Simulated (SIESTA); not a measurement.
ZrO2 under changes of volume

One of the cells (14.364 Å³/atom); the others are scaled copies at fixed shape and fractional positions:

```
Zr O
1.0
    -2.00760    2.00760    5.34589
     2.00760   -2.00760    5.34589
     2.00760    2.00760   -5.34589
Zr O
2 4
Cartesian
  0.0000 2.0076 2.6729
  0.0000 0.0000 0.0000
  0.0000 2.0076 0.5174
  0.0000 2.0076 4.8285
  0.0000 0.0000 2.1555
  0.0000 0.0000 8.5362
```

Measurements of this composition are mostly on another form, of space group No. 14.

```yaml
Program: SIESTA 5.4.2
Functional: LDA
Potentials_or_basis: PseudoDojo 0.4 standard (LDA files)
Basis: DZP (energy shift 0.003 Ry; two zetas on semicore shells)
Grid_cutoff: 800 Ry
Energy_shift: 0.003 Ry
k_mesh: 7 × 7 × 7
Occupations: fermi-dirac, width 0.05 eV
Spin: no spin polarisation
```

```tsv
volume (Å³/atom)	energy over the lowest point (meV/atom)	pressure (GPa)	gap on the mesh (eV)	largest force (eV/Å)
13.502	30.84	12.8	3.71	0.199
13.790	12.39	7.9	3.67	0.100
14.077	2.39	3.4	3.63	0.004
14.364	0.00	-0.6	3.58	0.082
14.652	4.47	-4.3	3.52	0.163
14.939	15.13	-7.6	3.46	0.239
15.226	?	?	?	?
```

**Question.** What does the run at 15.226 Å³/atom give?

**Answer.** Energy over the lowest point 31.42 meV/atom; pressure -10.5 GPa; gap on the mesh 3.40 eV; largest force 0.308 eV/Å.

Worked out: A Birch-Murnaghan fit of order 3 (a polynomial in V^(-2/3)) to the other rows has its minimum at 14.32 Å³/atom with B0 = V·E''(V) = 194 GPa and B' = 4.0 at fixed shape and positions, which overstates the stiffness. It gives 31.39 meV/atom at 15.226 Å³/atom, against the run's 31.42, and -dE/dV = -10.5 GPa, against -10.5. A parabola through the other rows of the gap, of slope -3.73 eV per unit of ln V there, extrapolates to 3.39 eV, against the run's 3.40.

Energies are extrapolated to zero smearing.

Caveats: an odd mesh through Γ misses points on the zone boundary, where band edges often lie; the basis of atomic orbitals isn't converged, which shifts pressures, moduli and gaps. Spin-orbit coupling on Zr is left out.

Time and hardware: 7 timed runs behind this (LDA single point; inputs of 6 atoms) needed 93 s to 2.1 min of wall time each (median 1.7 min), on one thread of Arm Neoverse V2. Launch command of the longest: `siesta ZrO2.fdf > ZrO2.out 2>&1`. The hosts were shared with other jobs.
